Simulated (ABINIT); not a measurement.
Wanted: the native input for an ABINIT 10.8.3 (patched build) run.

```
Task                : band structure
Functional          : HLE16
Potentials or basis : PseudoDojo NC SR PBE v0.4.1 standard
Cutoff              : 1116 eV
k mesh              : 10 × 10 × 10
Occupations         : fermi-dirac, width 0.05 eV
Spin                : no spin polarisation
```

Crystal: SiC (Moissanite 3C).

```xyz
2
Lattice="0.0000 2.1790 2.1790 2.1790 0.0000 2.1790 2.1790 2.1790 0.0000" Properties=species:S:1:pos:R:3 pbc="T T T"
Si    0.0000    0.0000    0.0000
C     3.2685    3.2685    3.2685
```

The input as run:

run.abi

```
ndtset 2

pp_dirpath "./"
pseudos "Si.upf, C.upf"

acell 3.0815713524 3.0815713524 3.0815713524 Angstrom
rprim
     0.0000000000     0.7071067812     0.7071067812
     0.7071067812     0.0000000000     0.7071067812
     0.7071067812     0.7071067812     0.0000000000
ntypat 2
znucl 14 6
natom 2
typat 1 2
xred
     0.0000000000     0.0000000000     0.0000000000
     0.7500000000     0.7500000000     0.7500000000

ecut 41.0

ixc -545

occopt 3
tsmear 0.05 eV

nstep 100

iomode 3
prtwf 0
prteig 0
prtebands 0
prtden1 1

kptopt1 1
ngkpt1 10 10 10
nshiftk1 1
shiftk1 0.0 0.0 0.0
nband1 8
tolvrs1 1.0e-10

iscf2 -2
getden2 1
nband2 12
nbdbuf2 2
tolwfr2 1.0e-12
kptopt2 -9
ndivsm2 6
prteig2 1
prtvol2 -3
kptbounds2
     0.0000000000     0.0000000000     0.0000000000
     0.5000000000     0.0000000000     0.5000000000
     0.5000000000     0.2500000000     0.7500000000
     0.3750000000     0.3750000000     0.7500000000
     0.0000000000     0.0000000000     0.0000000000
     0.5000000000     0.5000000000     0.5000000000
     0.6250000000     0.2500000000     0.6250000000
     0.5000000000     0.2500000000     0.7500000000
     0.5000000000     0.5000000000     0.5000000000
     0.3750000000     0.3750000000     0.7500000000
```

Potentials or basis: PseudoDojo NC SR PBE v0.4.1 standard.

Launch:

```sh
$ abinit run.abi > log 2>&1
```

Results of the run:

- Pressure: -41.3 GPa
- Band gap on the k mesh: 2.19 eV, indirect (least direct gap 5.21 eV)
- Band gap along the path: 2.19 eV, indirect (least direct gap 5.21 eV)
- Valence electrons inside the program's atomic spheres: Si 1.93; C 4.35

Caveat: the cell as given lies far from equilibrium; the potentials were made for a functional far from this one; so large a pressure means that the cell lies far from this level's equilibrium, or that cutoff or potentials fall short; the potentials were made for another functional, which shifts forces and pressure.

Wall time 57 s on 1 thread of Arm Neoverse V1, with other jobs on the host, peak memory 0.14 GiB.
